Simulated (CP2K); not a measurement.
Runs of CP2K 2026.2 on SiRu. It takes space group Pm-3m (No. 221, cubic). The conventional cell has a = 2.916 Å, b = 2.916 Å, c = 2.916 Å, α = 90.00°, β = 90.00°, γ = 90.00°. Ru (site symmetry m-3m) is surrounded by 8 Si at 2.53 Å. Si (site symmetry m-3m) is surrounded by 8 Ru at 2.53 Å. The cell comes from a database or a generator and needn't be the stable form of this composition.

| task | level | potentials or basis | smearing | EPS_DEFAULT | NGRIDS | CUTOFF of the grids | points a segment of the path (NPOINTS) | bands added on the path | gap on the mesh (eV) | pressure (GPa) | V0 of scaled cells (Å³/atom) | B0 (GPa) |
| --- | --- | --- | --- | --- | --- | --- | --- | --- | --- | --- | --- | --- |
| equation of state | r2SCAN | POTENTIAL_UZH Ru GTH-SCAN-q16, Si GTH-SCAN-q4; TZVP-MOLOPT-SCAN-GTH basis | fermi-dirac 0.05 eV | 1.0E-10 | 5 | 675 Ry | - | - | - | - | 12.77 | (a) |
| band structure | LDA | GTH_POTENTIALS Ru GTH-PADE-q16, Si GTH-PADE-q4; TZVP-MOLOPT-PBE-GTH basis | fermi-dirac 0.01 eV | 1.0E-9 | 5 | 450 Ry | 10 | 6 | none | -5.6 | - | - |
| single point | LDA | GTH_POTENTIALS Ru GTH-PADE-q16, Si GTH-PADE-q4; TZVP-MOLOPT-PBE-GTH basis | gaussian 0.02 eV | 1.0E-10 | 4 | 450 Ry | - | - | none | -5.6 | - | - |
| equation of state | LDA | GTH_POTENTIALS Ru GTH-PADE-q16, Si GTH-PADE-q4; TZVP-MOLOPT-PBE-GTH basis | fermi-dirac 0.1 eV | 1.0E-10 | 4 | 450 Ry | - | - | - | - | 12.16 | (b) |
| band structure | r2SCAN | POTENTIAL_UZH Ru GTH-SCAN-q16, Si GTH-SCAN-q4; TZVP-MOLOPT-SCAN-GTH basis | fermi-dirac 0.1 eV | 1.0E-9 | 4 | 675 Ry | 10 | 6 | none | 8.7 | - | - |

Alike in all rows: no spin polarisation; cell as given; k mesh 9 × 9 × 9.

**Question.** Estimate the missing entries.

**Answer.** (a) 278; (b) 299.

Caveats: the basis of atomic orbitals isn't converged, which shifts pressures, moduli and gaps.

A k mesh can miss the band edges, and the runs leave out spin-orbit coupling on Ru.

A gap of «none» marks a metal or a gap under the smearing width.

Not every run made on this cell is shown here.

Wall times with 2 atoms in the input: LDA band structure, 63 s; LDA single point, 70 s; r2SCAN band structure, 2.4 min; LDA equation of state, 8.3 min; r2SCAN equation of state, 21 min. They ran on one thread of various AMD EPYC, Arm Neoverse and Intel Xeon processors. The times give a sense of scale, and aren't a controlled comparison. The hosts were shared with other jobs.
